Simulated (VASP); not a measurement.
BaZn:

```
CELL_PARAMETERS angstrom
4.07851 0.00000 0.00000
0.00000 4.07851 0.00000
0.00000 0.00000 4.07851
ATOMIC_POSITIONS crystal
Ba 0.00000 0.00000 0.00000
Zn 0.50000 0.50000 0.50000
```

The cell comes from a database or a generator and needn't be the stable form of this composition.

- Program: VASP 6.6.1
- Task: relaxation of cell and atoms
- Functional: PBEsol
- Potentials or basis: VASP PAW PBE potentials, release 54 (Ba_sv, Zn)
- Cutoff: 600 eV
- k mesh: 7 × 7 × 7
- Occupations: methfessel-paxton, width 0.2 eV
- Spin: no spin polarisation

At the start: pressure -1.1 GPa; volume 33.92 Å³/atom.

Problem. Where does the relaxation end?

Solution. Over 6 steps the energy falls by 5.3 meV/atom and the volume is 32.31 Å³/atom (-4.7 %); space group Pm-3m (No. 221, to 0.05 Å).

Step by step:
```csv
step,energy change (eV),largest force (eV/Å),pressure (GPa),volume (Å³)
1,0.0000,0.0000,-1.05,67.84
2,-0.0096,0.0000,-0.31,65.68
3,-0.0106,0.0000,-0.07,65.05
4,-0.0107,0.0000,-0.08,64.85
5,-0.0106,0.0000,0.06,64.45
6,-0.0107,0.0000,-0.01,64.62
```

Final structure:
```
Ba Zn
1.0
     4.01297    0.00000    0.00000
     0.00000    4.01297    0.00000
     0.00000    0.00000    4.01297
Ba Zn
1 1
Direct
  0.00000 0.00000 0.00000
  0.50000 0.50000 0.50000
```

Caveat: the PAW data sets were made with another functional, which shifts forces and pressure a little.

The PBEsol cell relaxation behind this (2 atoms in its input) took 44 s on one MPI rank of Intel Xeon 6975P-C (Granite Rapids). The command was `mpirun -np 1 vasp_std > vasp.out`. The host was shared with other jobs, which can slow a run.
